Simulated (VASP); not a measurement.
Input and output of a VASP PBE single-point calculation on Cd2TeSe (strained database structure)

INCAR

```
LELF = .TRUE.
EDIFF = 1E-7
ISMEAR = -1
ISIF = 2
PREC = Accurate
IBRION = -1
NSW = 0
LASPH = .TRUE.
SIGMA = 0.02
NELM = 120
NBANDS = 26
LWAVE = .FALSE.
LCHARG = .TRUE.
ENCUT = 520
GGA = PE
LREAL = .FALSE.
```

KPOINTS

```
KPOINTS created by Atomic Simulation Environment
0
Gamma
6 6 4
0 0 0
```

KPOINTS_OPT

```
special points
6
Reciprocal
0.0000000000 0.0000000000 0.0000000000 1
0.0000000000 0.5000000000 0.0000000000 1
0.5000000000 0.5000000000 0.0000000000 1
0.0000000000 0.0000000000 0.5000000000 1
0.0000000000 0.5000000000 0.5000000000 1
0.5000000000 0.5000000000 0.5000000000 1
```

POSCAR

```
Cd Te Se
 1.0000000000000000
     4.6633338561000004    0.0000000000000000    0.0000000000000000
     0.0000000000000000    4.6633338561000004    0.0000000000000000
     0.0000000000000000    0.0000000000000000    6.5599999708999999
 Cd  Te  Se
   2   1   1
Cartesian
  2.3316669280500002  0.0000000000000000  5.0291768405754231
 -0.0000000000000000  2.3316669280500002  1.5308231303245763
  0.0000000000000000  0.0000000000000000  3.2799999854499999
  2.3316669280500002  2.3316669280500002 -0.0000000000000000
```

VASP ran with the recommended PBE PAW datasets (36 valence electrons in the cell).

Command

```
mpirun -np 1 vasp_std
```

From OUTCAR

```
k-points           NKPTS =     30   k-points in BZ     NKDIM =     30   number of bands    NBANDS=     26

   NELECT =      36.0000    total number of electrons

   dimension x,y,z NGX =    36 NGY =   36 NGZ =   50
   dimension x,y,z NGXF=    72 NGYF=   72 NGZF=  100

  energy-cutoff  :      520.00
  volume of cell :      142.66
      direct lattice vectors                 reciprocal lattice vectors
     4.663333856  0.000000000  0.000000000     0.214438861  0.000000000  0.000000000
     0.000000000  4.663333856  0.000000000     0.000000000  0.214438861  0.000000000
     0.000000000  0.000000000  6.559999971     0.000000000  0.000000000  0.152439025

 k-points in reciprocal lattice and weights: KPOINTS created by Atomic Simulation Env
   0.00000000  0.00000000  0.00000000       0.007
   0.16666667  0.00000000  0.00000000       0.028
   0.33333333  0.00000000  0.00000000       0.028
   0.50000000  0.00000000  0.00000000       0.014
   0.16666667  0.16666667  0.00000000       0.028
   0.33333333  0.16666667  0.00000000       0.056
   0.50000000  0.16666667  0.00000000       0.028
   0.33333333  0.33333333  0.00000000       0.028
   ...

 E-fermi :   0.7996

 k-point     1 :       0.0000    0.0000    0.0000
  band No.  band energies     occupation
      1     -11.2294      2.00000
      2      -9.5518      2.00000
      3      -7.1284      2.00000
      4      -7.1284      2.00000
      5      -7.1225      2.00000
      6      -7.0035      2.00000
      7      -6.9942      2.00000
      8      -6.9942      2.00000
      9      -6.9296      2.00000
     10      -6.9250      2.00000
     11      -6.8938      2.00000
     12      -6.6178      2.00000
     13      -2.9431      2.00000
     14      -0.8714      2.00000
     15      -0.8714      2.00000
     16       0.6158      1.99980
     17       0.6772      1.99562
     18       0.6772      1.99562
     19       0.9046      0.01042
     20       3.6554      0.00000
     21       3.7893      0.00000
     22       5.8622      0.00000
     23       5.8763      0.00000
     24       5.8763      0.00000
     25       8.6961      0.00000
     26       8.9592      0.00000

 k-point     2 :       0.1667    0.0000    0.0000
  band No.  band energies     occupation
      1     -11.2066      2.00000
      2      -9.5287      2.00000
      3      -7.1198      2.00000
      4      -7.1088      2.00000
      5      -7.0855      2.00000
      6      -7.0209      2.00000
      7      -7.0042      2.00000
      8      -6.9762      2.00000
      9      -6.9267      2.00000
     10      -6.9266      2.00000
     11      -6.9005      2.00000
     12      -6.5941      2.00000
     13      -2.8996      2.00000
     14      -1.2231      2.00000
     15      -0.7627      2.00000
     16      -0.5268      2.00000
     17       0.3641      2.00000
     18       0.6273      1.99964
     19       1.9889      0.00000
     20       3.7960      0.00000
     21       4.5290      0.00000
     22       5.6167      0.00000
     23       6.0043      0.00000
     24       6.2074      0.00000
     25       8.4040      0.00000
     26       8.7756      0.00000

 k-point     3 :       0.3333    0.0000    0.0000
  band No.  band energies     occupation
      1     -11.1608      2.00000
      2      -9.4816      2.00000
      3      -7.0965      2.00000
      4      -7.0847      2.00000
      5      -7.0386      2.00000
      6      -7.0306      2.00000
      7      -6.9603      2.00000
      8      -6.9477      2.00000
      9      -6.9299      2.00000
     10      -6.9138      2.00000
     11      -6.9095      2.00000
     12      -6.6012      2.00000
     13      -2.8183      2.00000
     14      -1.7950      2.00000
     15      -1.3565      2.00000
     16      -0.4923      2.00000
     17      -0.2849      2.00000
     18       0.4721      2.00000
     19       2.9318      0.00000
     20       3.9454      0.00000
     21       5.2877      0.00000
     22       5.9459      0.00000
     23       6.3544      0.00000
     24       6.5332      0.00000
     25       7.6110      0.00000
     26       7.7358      0.00000

 k-point     4 :       0.5000    0.0000    0.0000
  band No.  band energies     occupation
      1     -11.1378      2.00000
      2      -9.4575      2.00000
      3      -7.0754      2.00000
      4      -7.0646      2.00000
      5      -7.0642      2.00000
      6      -7.0419      2.00000
      7      -6.9345      2.00000
      8      -6.9309      2.00000
      9      -6.9264      2.00000
     10      -6.9209      2.00000
     11      -6.7633      2.00000
     12      -6.7160      2.00000
     13      -2.5598      2.00000
     14      -2.5004      2.00000
     15      -0.9989      2.00000
     16      -0.9987      2.00000
     17      -0.2947      2.00000
     18       0.3308      2.00000
     19       3.4435      0.00000
     20       3.8884      0.00000
     21       5.6842      0.00000
     22       5.8578      0.00000
     23       6.5876      0.00000
     24       6.8010      0.00000
     25       6.8186      0.00000
     26       7.0068      0.00000

 k-point     5 :       0.1667    0.1667    0.0000
  band No.  band energies     occupation
      1     -11.1851      2.00000
      2      -9.5049      2.00000
      3      -7.0985      2.00000
      4      -7.0941      2.00000
      5      -7.0592      2.00000
      6      -7.0235      2.00000
      7      -7.0154      2.00000
      8      -6.9612      2.00000
      9      -6.9312      2.00000
     10      -6.9206      2.00000
     11      -6.9075      2.00000
     12      -6.5763      2.00000
     13      -2.8692      2.00000
     14      -1.2007      2.00000
     15      -1.1286      2.00000
     16      -0.7925      2.00000
     17       0.1889      2.00000
     18       0.2277      2.00000
     19       2.6050      0.00000
     20       4.3622      0.00000
     21       4.7412      0.00000
     22       5.0846      0.00000
     23       6.5760      0.00000
     24       6.5882      0.00000
     25       7.3451      0.00000
     26       7.9909      0.00000

 k-point     6 :       0.3333    0.1667    0.0000
  band No.  band energies     occupation
      1     -11.1417      2.00000
      2      -9.4565      2.00000
      3      -7.0747      2.00000
      4      -7.0689      2.00000
      5      -7.0371      2.00000
      6      -7.0197      2.00000
      7      -6.9728      2.00000
      8      -6.9447      2.00000
      9      -6.9183      2.00000
     10      -6.9139      2.00000
     11      -6.8934      2.00000
     12      -6.5852      2.00000
     13      -2.8260      2.00000
     14      -1.9312      2.00000
     15      -1.2823      2.00000
     16      -0.7868      2.00000
     17      -0.3196      2.00000
     18      -0.0030      2.00000
     19       3.3594      0.00000
     20       4.4477      0.00000
     21       4.6674      0.00000
     22       5.7128      0.00000
     23       6.2518      0.00000
     24       6.8460      0.00000
     25       7.3596      0.00000
     26       7.9628      0.00000

 k-point     7 :       0.5000    0.1667    0.0000
  band No.  band energies     occupation
      1     -11.1198      2.00000
      2      -9.4320      2.00000
      3      -7.0603      2.00000
      4      -7.0539      2.00000
      5      -7.0501      2.00000
      6      -7.0227      2.00000
      7      -6.9564      2.00000
      8      -6.9465      2.00000
      9      -6.9155      2.00000
     10      -6.9106      2.00000
     11      -6.7458      2.00000
     12      -6.6855      2.00000
     13      -2.6127      2.00000
     14      -2.5720      2.00000
     15      -0.9598      2.00000
     16      -0.9306      2.00000
     17      -0.5907      2.00000
     18      -0.1300      2.00000
     19       3.8275      0.00000
     20       4.1643      0.00000
     21       5.0284      0.00000
     22       5.1329      0.00000
     23       6.2776      0.00000
     24       6.5138      0.00000
     25       8.0576      0.00000
     26       8.2721      0.00000

 k-point     8 :       0.3333    0.3333    0.0000
  band No.  band energies     occupation
      1     -11.1032      2.00000
      2      -9.4063      2.00000
      3      -7.0436      2.00000
      4      -7.0338      2.00000
      5      -7.0272      2.00000
      6      -7.0029      2.00000
      7      -6.9842      2.00000
      8      -6.9523      2.00000
      9      -6.9123      2.00000
     10      -6.9063      2.00000
     11      -6.8071      2.00000
     12      -6.5736      2.00000
     13      -2.8919      2.00000
     14      -2.3915      2.00000
     15      -1.1126      2.00000
     16      -0.9741      2.00000
     17      -0.4963      2.00000
     18      -0.4633      2.00000
     19       3.6795      0.00000
     20       4.0116      0.00000
     21       4.3743      0.00000
     22       4.7779      0.00000
     23       7.1382      0.00000
     24       7.6544      0.00000
     25       8.1923      0.00000
     26       8.2452      0.00000

 ...

  Total       -2.2584578     -2.2584578     -2.2154067      0.0000000      0.0000000     -0.0000000
  in kB      -25.3644650    -25.3644650    -24.8809634      0.0000000      0.0000000     -0.0000000
  external PRESSURE =     -25.2032978 kB  Pullay stress =       0.0000000 kB

 POSITION                                       TOTAL-FORCE (eV/Angst)
 -----------------------------------------------------------------------------------
      2.33167      0.00000      5.02918        -0.000000      0.000000     -0.021634
      0.00000      2.33167      1.53082         0.000000      0.000000      0.021634
      0.00000      0.00000      3.28000         0.000000      0.000000     -0.000000
      2.33167      2.33167      0.00000         0.000000     -0.000000     -0.000000
 -----------------------------------------------------------------------------------
    total drift:                                0.000000      0.000000      0.000000

  FREE ENERGIE OF THE ION-ELECTRON SYSTEM (eV)
  ---------------------------------------------------
  free  energy   TOTEN  =       -10.1661577668 eV

  energy  without entropy=      -10.1661378186  energy(sigma->0) =      -10.16614779
```

The gap between bands v and c is 0.23 eV and the least direct gap is 0.23 eV. The pressure is -2.5 GPa and the largest force is 0.02 eV/Å.

Band v is the last that the valence electrons fill when counted band by band, and c is the next.

The run took about 82 s on one core of a shared host (Intel Xeon Platinum 8488C) and held 0.34 GiB at most.
